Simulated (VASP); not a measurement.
GaAs:

```
As Ga
1.0
     3.99359    0.00000    0.00000
    -1.99680    3.45855    0.00000
     0.00000    0.00000    6.58611
As Ga
2 2
Direct
  0.66667 0.33333 0.87402
  0.33333 0.66667 0.37402
  0.66667 0.33333 0.49998
  0.33333 0.66667 0.99998
```

Measurements of this composition are mostly on another form, of space group No. 216.

| Quantity | Value |
| --- | --- |
| Program | VASP 6.6.1 |
| Task | relaxation of cell and atoms |
| Functional | PBE |
| Potentials or basis | VASP PAW PBE potentials, release 64 (As, Ga) |
| Cutoff | 580 eV |
| k mesh | 8 × 8 × 4 |
| Occupations | fermi-dirac, width 0.05 eV |
| Spin | no spin polarisation |

At the start: pressure 3.5 GPa; volume 22.74 Å³/atom.

Where does the relaxation end?

Over 3 steps the energy falls by 11.9 meV/atom and the volume is 23.90 Å³/atom (+5.1 %); space group P6_3mc (No. 186, to 0.05 Å).

Step by step:
```csv
step,energy change (eV),largest force (eV/Å),pressure (GPa),volume (Å³)
1,0.0000,0.0178,3.46,90.97
2,-0.0403,0.0214,-1.17,97.59
3,-0.0477,0.0128,0.01,95.61
```

Final structure:
```xyz
4
Lattice="4.0613 0.0000 0.0000 -2.0307 3.5172 0.0000 0.0000 0.0000 6.6932" Properties=species:S:1:pos:R:3 pbc="T T T"
As    2.0307    1.1724    5.8493
As    0.0000    2.3448    2.5027
Ga    2.0307    1.1724    3.3471
Ga    0.0000    2.3448    0.0005
```

Timing: the PBE cell relaxation behind this (4 atoms in its input) took 65 s of wall time on one MPI rank of AMD EPYC 9R45 (Zen 5). Launch command: `mpirun -np 1 vasp_std > vasp.out`. The host was shared, so the time is rough.
